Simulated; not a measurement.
# ScAg: a fit and a missing row

ScAg, Pm-3m, a = 3.437 Å. The structure is a COD entry; whether it is the stable form wasn't checked. The program: PBE, PAW, 420 eV, Γ-centred 12×12×12 mesh on 2 atoms, Gaussian smearing 0.10 eV; no spin polarisation. Symmetry fixes shape and atoms, so the cell is only scaled; pressure is positive in compression.

```
V (Å³/atom) P (GPa)
     17.865    13.91
     18.474     9.52
     19.083     5.80
     19.693     2.66
     20.302     0.00
     20.911    -2.25
     21.520    -4.15
     22.332        ?
```

Task: Take V0 = 20.302 Å³/atom, fit the third-order Birch–Murnaghan form to the other rows, and predict the missing pressure.

Result: With the Eulerian strain f = ½[(V0/V)^(2/3) − 1] and y = P/[3f(1 + 2f)^(5/2)], the form is the line y = B0 + 1.5 B0 (B0′ − 4) f. Rows (f, y): 0.04449, 84.2; 0.03246, 83.5; 0.02107, 82.8; 0.01026, 82.1; -0.00976, 80.7; -0.01905, 80.0. Means f = 0.01324, y = 82.217; Σ(Δf)² = 0.002988, ΣΔfΔy = 0.1980; the slope is their ratio. y = 81.34 + 66.28 f GPa, so B0 = 81.3 GPa and B0′ = 4 + 2 × (66.28)/(3 × 81.34) = 4.54. At V = 22.332, f = -0.03078, y = 79.30 and P = -6.25 GPa. The run gave -6.22 GPa, so the fit is 0.03 GPa too low, a small miss on the scale of the series. The form still works here, 22 % of the fitted range beyond its end.

Wall-clock times with 2 atoms in the input, where recorded: PBE single point (7 runs), 2.7 to 4.1 s each; PBE cell relaxation, 18 s. They ran on one thread of Arm Neoverse V1. The times give a sense of scale, and aren't a controlled comparison. The hosts were shared, so the times are rough. The program was a development build.
